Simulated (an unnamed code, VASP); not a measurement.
# InGaAs2 (In0.525Ga0.475As, zinc blende) in two plane-wave programs

Aim: how closely do two programs agree when they are given the same cell, functional and k mesh? The cell is invented: As first built, before any earlier steps moved the atoms or strained the cell (in the runner's words): 1x2x2 conventional cells of the InAs type (32 atoms: 8 Ga, 16 As, 8 In); In/Ga share their sites, the best of 600 random draws by like-pair counts in two shells; start lattice by linear mixing of the end members' cells; atoms moved at random by 0.02 A. It may not be a known or stable phase. Of the first pair: The structure shown is the start of the unnamed-code relaxation below; VASP solves that cell, so the two are compared at the walk's first step.

Program: the unnamed code. Level of theory: plane waves, with VASP 6.6.1 beside it; r2SCAN. Results are calculated unless marked as measured.

## 1. The structure

The cell holds 32 atoms: 8 Ga, 16 As and 8 In. Its edges and angles: a = 5.870 Å, b = 11.742 Å, c = 11.742 Å, α = 89.9°, β = 90.0°, γ = 90.0°. It derives from InAs (InAs type, space group 216), repeated 1×2×2. As first built, before any earlier steps moved the atoms or strained the cell (in the runner's words): 1x2x2 conventional cells of the InAs type (32 atoms: 8 Ga, 16 As, 8 In); In/Ga share their sites, the best of 600 random draws by like-pair counts in two shells; start lattice by linear mixing of the end members' cells; atoms moved at random by 0.02 A.

## 2. The unnamed code: relaxation, r2SCAN

The unnamed code runs on its default PAW (the set named soft_2) files.

The two programs are compared at the cell with which this relaxation starts, whose forces are those of its first step.

The input, input.yaml:

```yaml
crystal:
  lattice:
    - [5.86985, -0.0003, -0.00022]
    - [-0.00059, 11.74239, 0.00682]
    - [-0.00044, 0.00682, 11.74233]
  atoms:
    - { symbol: Ga, position: [0.49805, 0.99559, 0.25471] }
    - { symbol: Ga, position: [0.49841, 0.24996, 0.00031] }
    - { symbol: Ga, position: [0.00042, 0.99093, 0.4962] }
    - { symbol: Ga, position: [0.00049, 0.7539, 0.25928] }
    - { symbol: Ga, position: [0.00043, 0.50894, 0.50431] }
    - { symbol: Ga, position: [0.00057, 0.74587, 0.74135] }
    - { symbol: Ga, position: [0.49818, 0.50434, 0.74591] }
    - { symbol: Ga, position: [0.49863, 0.74995, 0.50031] }
    - { symbol: As, position: [0.25044, 0.11064, 0.3773] }
    - { symbol: As, position: [0.26219, 0.37026, 0.12066] }
    - { symbol: As, position: [0.71914, 0.12317, 0.127] }
    - { symbol: As, position: [0.77028, 0.38287, 0.38311] }
    - { symbol: As, position: [0.26236, 0.12951, 0.87994] }
    - { symbol: As, position: [0.25015, 0.38934, 0.62344] }
    - { symbol: As, position: [0.77029, 0.11697, 0.61737] }
    - { symbol: As, position: [0.71918, 0.37664, 0.87352] }
    - { symbol: As, position: [0.23894, 0.63255, 0.38294] }
    - { symbol: As, position: [0.25024, 0.87303, 0.13967] }
    - { symbol: As, position: [0.77037, 0.63274, 0.13322] }
    - { symbol: As, position: [0.74482, 0.87342, 0.37671] }
    - { symbol: As, position: [0.25053, 0.62692, 0.86098] }
    - { symbol: As, position: [0.23877, 0.86726, 0.61761] }
    - { symbol: As, position: [0.74486, 0.62642, 0.62381] }
    - { symbol: As, position: [0.77025, 0.86707, 0.86726] }
    - { symbol: In, position: [0.99987, 0.99952, 0.0049] }
    - { symbol: In, position: [0.99993, 0.24522, 0.25068] }
    - { symbol: In, position: [0.99995, 0.25447, 0.74996] }
    - { symbol: In, position: [0.50107, 0.99576, 0.74602] }
    - { symbol: In, position: [0.50124, 0.25007, 0.50042] }
    - { symbol: In, position: [3.0e-05, 0.5003, 0.99558] }
    - { symbol: In, position: [0.5011, 0.5041, 0.25444] }
    - { symbol: In, position: [0.50138, 0.75003, 0.00039] }
kpoints:
  mp_grid: { grid: [3, 2, 2], shift: [0.0, 0.5, 0.5] }
hamiltonian:
  xc: r2scan
scf:
  occupations: { method: fermi_dirac, width: 0.01 }
output:
  forces: true
  stress: true
relax:
  f_tol: 0.02
  max_steps: 45
  cell: { stress_tol: 0.1 }
```

Launch:

```bash
$ dft run input.yaml --threads 8 --pin off --max-ram 15360MiB --backend cpu --events-out ev --progress --plain --runs-dir out
```

Numbers of over 12 decimals in the logs are rounded to 6 here.

The program printed:

```text
The last accepted step is kept in <dir> (removed where the run ends without a failure and the disk answers)
Engine: dft, aarch64-unknown-linux-gnu
Pseudopotentials: kind: paw
Pseudopotential: Ga, paw, valence charge 13, recommended cutoff 500 eV (meta_gga), Ga.paw
Pseudopotential: As, paw, valence charge 15, recommended cutoff 500 eV (meta_gga), As.paw
Pseudopotential: In, paw, valence charge 13, recommended cutoff 500 eV (meta_gga), In.paw
Functional definition: r2SCAN
  parameter k0 = 0.174
  parameter k1 = 0.065
  parameter a1 = 4.9479
  exchange = r2scan_x(k0 = k0, k1 = k1, a1 = a1)
  correlation = r2scan_c
Crystal: 32 atoms, lattice volume = 809.352 Å³
Basis set: ecut = 500 eV, 20551 PW (Γ), exchange–correlation on 180×360×360 points (64 copies of the dense FFT grid, shifted against one another)
Bands: 269, of which v1, the nominal top of the filled ones, is band 224 counted from 1 (223 counted from 0)
Symmetry: 1 space group operations
Space group: P1 (ITA 1), of the structure as read, at distance tolerance 9.3e-5 Å
k-points: 6 of 12 (time reversal used)
Non-local potential: Ga, projectors of the file, l = 0: 2, l = 1: 2, l = 2: 3, l = 3: 1
Non-local potential: As, projectors of the file, l = 0: 2, l = 1: 2, l = 2: 3, l = 3: 1
Non-local potential: In, projectors of the file, l = 0: 2, l = 1: 2, l = 2: 2, l = 3: 2
PAW form: soft (Blöchl's): semilocal exchange-correlation on the pseudo side does not see the compensation charge
PAW frozen core: Ga, regenerated for the run's functional (the file was generated under x = pbe(κ = 0.804, μ = 0.219515), c = pbe(β = 0.066725))
PAW frozen core: As, regenerated for the run's functional (the file was generated under x = pbe(κ = 0.804, μ = 0.219515), c = pbe(β = 0.066725))
PAW frozen core: In, regenerated for the run's functional (the file was generated under x = pbe(κ = 0.804, μ = 0.219515), c = pbe(β = 0.066725))
PAW one-centre angular grid: Ga, 590 points (default); XC on 160 Gauss nodes
PAW one-centre angular grid: As, 590 points (default); XC on 160 Gauss nodes
PAW one-centre angular grid: In, 590 points (default); XC on 289 of its mesh's 2783 points in the sphere
Initial density: superposition of atomic densities (neutral atoms: chi_scale 0, normalization atom), corrected by the library's trained network
Initial wavefunctions: pseudopotential atomic-orbital guess
Functional: x = r2scan, c = r2scan; τ floored in thin density (d = 2e-4 eV/Å³)
SCF iter   1: F=—  HF=-153062.834441 eV  |F-HF|=—  |Δ(HF+E_count)|=         —  Δρ=7.00e-3  dr2=1.79e-1  dr2_τ=1.00e-1  ethr=1.77e-3  ⟨swp⟩=6.0  Hψ=6093  notcnv=0  defer=16
preconditioner: auto → Resta (q_TF=auto, 2.472 Å⁻¹)  ε∞=3.2  [insulator: Δε(μ)=1.420 eV  Ē_g=14.860 eV  σ=0.010 eV  W_gap=1.00  n_scr=224 (ndim 8)  ℏωp=22.2 eV  f_vac=0.096  D(μ)=0.00/eV (n_scr^D=0)  ε∞_Penn≈3.2]
SCF iter   2: F=—  HF=-153062.956809 eV  |F-HF|=—  |Δ(HF+E_count)|=   1.22e-1  Δρ=2.30e-3  dr2=2.72e-2  dr2_τ=8.81e-4  ethr=4.00e-5  ⟨swp⟩=3.0  Hψ=3282  notcnv=0  defer=230
SCF iter   3: F=—  HF=-153062.956511 eV  |F-HF|=—  |Δ(HF+E_count)|=   2.98e-4  Δρ=1.50e-3  dr2=1.04e-2  dr2_τ=1.52e-4  ethr=6.08e-6  ⟨swp⟩=2.3  Hψ=2290  notcnv=0  defer=176
automatic band count: iteration 3 solves 260 bands in place of 269: the levels show a gap, and the empty bands left out lie too high to hold charge; the band table lists the bands solved (type scf.n_extra_bands for more)
SCF iter   4: F=—  HF=-153062.957804 eV  |F-HF|=—  |Δ(HF+E_count)|=   1.29e-3  Δρ=2.59e-4  dr2=6.93e-4  dr2_τ=1.23e-5  ethr=2.31e-6  ⟨swp⟩=2.0  Hψ=2288  notcnv=0  defer=176
SCF iter   5: F=—  HF=-153062.957971 eV  |F-HF|=—  |Δ(HF+E_count)|=   1.68e-4  Δρ=8.95e-5  dr2=9.04e-5  dr2_τ=1.38e-6  ethr=1.55e-7  ⟨swp⟩=2.0  Hψ=2728  notcnv=0  defer=176
SCF iter   6: F=—  HF=-153062.958123 eV  |F-HF|=—  |Δ(HF+E_count)|=   1.51e-4  Δρ=4.04e-5  dr2=1.89e-5  dr2_τ=2.36e-7  ethr=2.02e-8  ⟨swp⟩=2.0  Hψ=2728  notcnv=0  defer=176
SCF iter   7: F=—  HF=-153062.958132 eV  |F-HF|=—  |Δ(HF+E_count)|=   9.28e-6  Δρ=7.71e-6  dr2=7.50e-7  dr2_τ=9.26e-9  ethr=4.22e-9  ⟨swp⟩=2.0  Hψ=2135  notcnv=0  defer=176
SCF iter   8: F=—  HF=-153062.958132 eV  |F-HF|=—  |Δ(HF+E_count)|=   3.29e-7  Δρ=4.20e-6  dr2=3.30e-7  dr2_τ=2.49e-9  ethr=2.23e-11  ⟨swp⟩=4.0  Hψ=5616  notcnv=0
SCF iter   9: F=-153062.958132 eV  HF=-153062.958132 eV  |F-HF|=3.96e-9  |Δ(HF+E_count)|=   6.16e-8  Δρ=1.34e-6  dr2=2.02e-8  dr2_τ=2.32e-10  ethr=2.23e-11  ⟨swp⟩=2.0  Hψ=5656  notcnv=0
SCF 1 converged in 9 iterations: F = -153062.958132 eV  dr2 = 2.02e-8
  greatest PAW one-centre occupation: 0.999 electrons in one spin orbital (limit 2), on the As atom at site 10 (counted from 0), in its partial waves of l = 2
[...]
SCF iter   4: F=—  HF=-153062.968675 eV  |F-HF|=—  |Δ(HF+E_count)|=   1.58e-4  Δρ=2.46e-5  dr2=9.40e-6  dr2_τ=1.25e-7  ethr=1.54e-8  ⟨swp⟩=2.0  Hψ=2784  notcnv=0
SCF iter   5: F=—  HF=-153062.968672 eV  |F-HF|=—  |Δ(HF+E_count)|=   3.53e-6  Δρ=9.78e-6  dr2=9.05e-7  dr2_τ=1.30e-8  ethr=2.10e-9  ⟨swp⟩=2.0  Hψ=2784  notcnv=0
SCF iter   6: F=-153062.968672 eV  HF=-153062.968672 eV  |F-HF|=8.96e-8  |Δ(HF+E_count)|=   3.00e-7  Δρ=3.90e-6  dr2=1.34e-7  dr2_τ=2.32e-9  ethr=5.62e-11  ⟨swp⟩=4.0  Hψ=5136  notcnv=0
[...]
basis re-selected at this cell: Δ(F+E_penalty+E_count) = -1.074e-3 eV, ΔP = +0.001 GPa vs the last step (what re-selecting the basis moved, of the pressure what is left beyond the Pulay correction that the steps carried, after the strain that the cell walked since its last selection, with what the two solves' SCF thresholds leave and, on support functions, any second-order correction that the steps lacked; it is no m [...]
SCF converged after 5 iterations
Free energy (F): -153062.969746 eV
Harris-Foulkes:  -153062.969746 eV  (|F-HF|=1.75e-9)
Internal energy: -153062.969746 eV  (E = F + TS)
E sigma→0 (E₀):  -153062.969746 eV
Fermi energy:    8.253879 eV
--- Per-component energies (eV) ---
  E_band       = -5374.942894
  E_kinetic    = 4514.748324
  E_local      = -58485.604466  (includes V_loc(G=0)·N_el)
  E_nonlocal   = -4358.817288
  E_hartree    = 28937.759057
  E_xc         = -3289.334955
  E_vxc        = -2673.205872  (∫ρ·V_xc dr)
  E_paw        = -79081.953593  (= ΣΔE_a)
  E_vpaw       = -2401.689768  (= ΣTr[D̂ρ^β])
  E_aug_tail   = -0.000350  (compensation charges beyond the density's cutoff)
  E_vtau       = 154.109857  (kinetic-family band-sum trace: ∫τ·v_τ [+ j·A + Jᵃ·Aᵃ] dr)
  E_ewald      = -41278.947759
  E_core_change = -20.818716  (= ΣΔE_core)
  E_smearing   = -0.000000  (= −TS)
  E_closure    = 0.000000  (closes the sum)
  Σ components = -153062.969746   (vs F -153062.969746, Δ=0.00e0)
--- Forces (eV/Å), atoms counted from 1 ---
  atom   1  Ga     0.00105904     0.00053923    -0.00053671
  atom   2  Ga     0.00240604    -0.00030835    -0.00019100
  atom   3  Ga    -0.00114688     0.00206956     0.00148007
  atom   4  Ga    -0.00129759    -0.00115261    -0.00192149
  atom   5  Ga    -0.00133442    -0.00195699    -0.00127701
  atom   6  Ga    -0.00141571     0.00151342     0.00178911
  atom   7  Ga     0.00092513    -0.00055116     0.00074174
  atom   8  Ga    -0.00019458    -0.00012794    -0.00014830
  atom   9  As    -0.00067502    -0.00272011     0.00057088
  atom  10  As     0.00171930    -0.00242678    -0.00233892
  atom  11  As    -0.00350279    -0.00080921     0.00078684
  atom  12  As     0.00377786     0.00226514     0.00214862
  atom  13  As     0.00186501     0.00246672     0.00251877
  atom  14  As    -0.00067164     0.00272547    -0.00047358
  atom  15  As     0.00373023    -0.00228316    -0.00223753
  atom  16  As    -0.00341536     0.00082888    -0.00078941
  atom  17  As     0.00028518    -0.00075947    -0.00083267
  atom  18  As    -0.00061026    -0.00048228     0.00279412
  atom  19  As     0.00372933     0.00197927     0.00219899
  atom  20  As    -0.00099762    -0.00013525     0.00001195
  atom  21  As    -0.00044369     0.00045806    -0.00272304
  atom  22  As     0.00027699     0.00078640     0.00071311
  atom  23  As    -0.00084362     0.00013006     0.00003769
  atom  24  As     0.00372685    -0.00219518    -0.00232800
  atom  25  In    -0.00175673     0.00147184     0.00113045
  atom  26  In    -0.00171627    -0.00076543    -0.00138106
  atom  27  In    -0.00174999     0.00119178     0.00133110
  atom  28  In     0.00004633    -0.00033402    -0.00022405
  atom  29  In    -0.00006880    -0.00030432    -0.00013495
  atom  30  In    -0.00172684    -0.00131389    -0.00081173
  atom  31  In     0.00011661     0.00040577     0.00040000
  atom  32  In    -0.00009763    -0.00020720    -0.00030074
  max |Σ_I F_I| component: 3.24e-6 eV/Å
--- Stress (GPa, compression-positive) ---
        0.000278       0.000025      -0.000109
        0.000025      -0.001594       0.000175
       -0.000109       0.000175      -0.001529
  P = ⅓ Tr σ = -0.0009 GPa (-0.009 kbar)
--- Relaxed structure (3 steps of the walk, 3 accepted, 1 SCFs on fresh bases) ---
  F+E_penalty+E_count = -153062.96974617 eV   max|allowed force component| = 3.778e-3 eV/Å   (the final SCF, on the basis selected at the relaxed cell)
  cell:  # Å, volume = 815.9321 Å³
    - [5.885013, -4.695851744900572e-6, 9.346606535466873e-6]
    - [1.3672652470286067e-6, 11.774808, 0.012808]
    - [1.9525221114638264e-5, 0.012808, 11.774793]
  atoms:
    - { symbol: Ga, position: [0.497806, 0.995413, 0.254808] }
    - { symbol: Ga, position: [0.497621, 0.249937, 0.000294838] }
    - { symbol: Ga, position: [0.000385426, 0.990862, 0.496216] }
    - { symbol: Ga, position: [0.000389706, 0.753996, 0.259359] }
    - { symbol: Ga, position: [0.000388201, 0.508995, 0.504358] }
    - { symbol: Ga, position: [0.00039105, 0.745852, 0.741230] }
    - { symbol: Ga, position: [0.497807, 0.504450, 0.745769] }
    - { symbol: Ga, position: [0.497911, 0.749935, 0.500295] }
    - { symbol: As, position: [0.250418, 0.110344, 0.377215] }
    - { symbol: As, position: [0.262616, 0.370317, 0.120677] }
    - { symbol: As, position: [0.718986, 0.123214, 0.127003] }
    - { symbol: As, position: [0.770701, 0.382988, 0.383317] }
    - { symbol: As, position: [0.262638, 0.129544, 0.879906] }
    - { symbol: As, position: [0.250398, 0.389519, 0.623375] }
    - { symbol: As, position: [0.770698, 0.116872, 0.617257] }
    - { symbol: As, position: [0.718982, 0.376644, 0.873571] }
    - { symbol: As, position: [0.238673, 0.632636, 0.383000] }
    - { symbol: As, position: [0.250397, 0.873014, 0.139881] }
    - { symbol: As, position: [0.770700, 0.632961, 0.133348] }
    - { symbol: As, position: [0.744991, 0.873392, 0.376827] }
    - { symbol: As, position: [0.250416, 0.626851, 0.860708] }
    - { symbol: As, position: [0.238656, 0.867223, 0.617587] }
    - { symbol: As, position: [0.744992, 0.626468, 0.623750] }
    - { symbol: As, position: [0.770694, 0.866897, 0.867231] }
    - { symbol: In, position: [0.999852, 0.999519, 0.00488896] }
    - { symbol: In, position: [0.999854, 0.245316, 0.250701] }
    - { symbol: In, position: [0.999854, 0.254527, 0.749884] }
    - { symbol: In, position: [0.501506, 0.995632, 0.745990] }
    - { symbol: In, position: [0.501247, 0.249940, 0.500296] }
    - { symbol: In, position: [-0.000153686, 0.500338, 0.995680] }
    - { symbol: In, position: [0.501502, 0.504226, 0.254585] }
    - { symbol: In, position: [0.501244, 0.749938, 0.000300185] }
```

Wall time 2.9 min (8 threads of Arm Neoverse V2, shared host); peak memory 8 GiB.

Reading the cycles: dr2 is the Hartree energy of the density residual (eV), the measure of convergence; HF is the Harris–Foulkes estimate of the energy, which meets the free energy F at convergence.

(Part 1 of 2 ends here.)

[Lines on the potential files, build, host, timing and source positions are cut from VASP's logs without a mark.]

[Logs are printed without paths, hosts, clocks, repeated set-up lines and the standing remarks that a program may print on its own settings, such as how far it seeks lower states.]

[Hosts, paths, dates, database ids (printed as entryN), source tags and the programs' standing remarks are cut or masked in the printed files.]

[VASP runs that did not converge can be left out without a line of their own.]
